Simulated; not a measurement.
# Two runs on Ca

Structure: COD 9011034, as refined from experiment and not relaxed. It was measured hot, at 740 K.

First run: DFT, r2SCAN, all-electron LAPW, scalar-relativistic.

Command: `dft run input.yaml --threads 1 --pin off --max-ram 2048MiB --backend cpu --events-out ev --progress --plain --runs-dir out` The run took 4.7 s on 1 thread of Arm Neoverse V1 (shared host), peak memory 0.25 GiB.

```yaml
crystal:
  lattice:
    - [-2.24, 2.24, 2.24]
    - [2.24, -2.24, 2.24]
    - [2.24, 2.24, -2.24]
  atoms:
    - { symbol: Ca, position: [0.0, 0.0, 0.0] }
kpoints:
  mp_grid: { grid: [10, 10, 10] }
  band_path:
    path:
      - [0.0, 0.0, 0.0]
      - [0.5, -0.5, 0.5]
      - [0.0, 0.0, 0.5]
      - [0.0, 0.0, 0.0]
      - [0.25, 0.25, 0.25]
      - [0.5, -0.5, 0.5]
      - [0.25, 0.25, 0.25]
      - [0.0, 0.0, 0.5]
    npoints: 5
scf:
  occupations: { method: fermi_dirac, width: 0.05 }
hamiltonian:
  xc: r2scan
  pseudopotentials: { kind: all_electron, lapw: { basis_error: 0.00025 } }
output:
  forces: true
  stress: true
  eigenvalues: true
```

Result: converged; pressure -0.63 GPa; no gap on the k mesh; 7 SCF iterations.

The input is then changed:

```diff
@@ -7,5 +7,5 @@
     - { symbol: Ca, position: [0.0, 0.0, 0.0] }
 kpoints:
-  mp_grid: { grid: [10, 10, 10] }
+  mp_grid: { grid: [10, 10, 10], shift: [0.5, 0.5, 0.5] }
   band_path:
     path:
@@ -28,3 +28,5 @@
   stress: true
   eigenvalues: true
+basis:
+  xc_grid: 3
```

Task: What does the second run give?

Result: It converged; energy at zero smearing +5.1 meV/atom from the first run; pressure -0.64 GPa; no gap on the k mesh; 7 SCF iterations.
